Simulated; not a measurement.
# ScCu under changes of volume

One of the cells (17.259 Å³/atom); the others are scaled copies at fixed shape and fractional positions:

```
CELL_PARAMETERS angstrom
3.25600 0.00000 0.00000
0.00000 3.25600 0.00000
0.00000 0.00000 3.25600
ATOMIC_POSITIONS crystal
Cu 0.00000 0.00000 0.00000
Sc 0.50000 0.50000 0.50000
```

```yaml
Program: an electronic-structure code
Functional: PBE
Potentials_or_basis: all-electron LAPW, scalar-relativistic
Cutoff: 248 eV (chosen from the basis error)
Basis_error_allowed: 0.0005 eV/atom
k_mesh: 8 × 8 × 8
Occupations: fermi-dirac, width 0.05 eV
Spin: no spin polarisation
```

```csv
volume (Å³/atom),energy over the lowest point (meV/atom),pressure (GPa)
16.224,20.36,6.5
16.569,?,?
16.914,2.35,2.1
17.259,0.00,0.2
17.604,1.51,-1.5
17.950,6.50,-3.1
18.295,14.63,-4.5
```

Task: What does the run at 16.569 Å³/atom give?

Result: Energy over the lowest point 8.99 meV/atom; pressure 4.1 GPa.

Worked out: A Birch-Murnaghan fit of order 3 (a polynomial in V^(-2/3)) to the other rows has its minimum at 17.29 Å³/atom with B0 = V·E''(V) = 89 GPa and B' = 4.2. It gives 8.98 meV/atom at 16.569 Å³/atom, against the run's 8.99, and -dE/dV = 4.1 GPa, against 4.1.

Energies are extrapolated to zero smearing.

Run times: 7 timed runs behind this (PBE single point; inputs of 2 atoms) needed 10 to 12 s of wall time each (median 11 s), on one thread of Intel Xeon Platinum 8259CL (Skylake/Cascade Lake). Launch command: `dft run input.yaml --threads 1 --pin off --max-ram 3072MiB --backend cpu --events-out ev --progress --plain --runs-dir out`. The hosts were shared, and the program was a development build.
